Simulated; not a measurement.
## Kick test of a cell of AlPt3

It was relaxed at this level from a Materials Project cell.

These are results of DFT PBE, scalar-relativistic, plane waves, PAW, not measurements. Settings: cutoff 420 eV, Γ-centred mesh 8×8×10 on the computed 8-atom cell, Gaussian smearing of 0.10 eV; no spin polarisation.

The cell below (8 atoms, space group Pm-3m (No. 221)) is relaxed within its symmetry.

```xyz
8
Lattice="5.5428 0.0000 0.0000 0.0000 5.5428 0.0000 0.0000 0.0000 3.9187" Properties=species:S:1:pos:R:3 pbc="T T T"
Al    0.0000    2.7714    1.9593
Al    2.7714    0.0000    1.9593
Pt    4.1571    1.3857    0.0000
Pt    1.3857    4.1571    0.0000
Pt    1.3857    1.3857    0.0000
Pt    4.1571    4.1571    0.0000
Pt    2.7714    2.7714    1.9593
Pt    0.0000    0.0000    1.9593
```

For the test it was strained at random (σ = 1.5 % a component), the atoms were moved at random (σ = 0.05 Å), and all was relaxed again on a coarse 6×4×4 mesh (in the run’s order of axes) with 0.20 eV smearing, with no symmetry imposed.

These runs have no spin–orbit coupling, which can matter for Pt.

Q: Is the structure stable against such a distortion?

A: It returns, within 1 meV/atom of the unmoved cell on that mesh and with the same symmetry when read at 0.1 Å (P4/mbm at 0.01 Å, so small strains and shifts remain). So it is stable against the distortions that fit this cell and that this random move excites. Modes that don't fit the cell aren't tested.

Wall time of the runs with 8 atoms in the input, where recorded: PBE single point, 10 s; PBE cell relaxation (2 runs), 3.2 to 4.9 min each. They ran on one thread of Arm Neoverse V2. Launch command: `dft run input.yaml --threads 1 --pin off --max-ram 2560MiB --backend cpu --events-out ev --progress --plain --runs-dir out`. Each time covers all that its run computed. The hosts were shared, and the program was a development build.
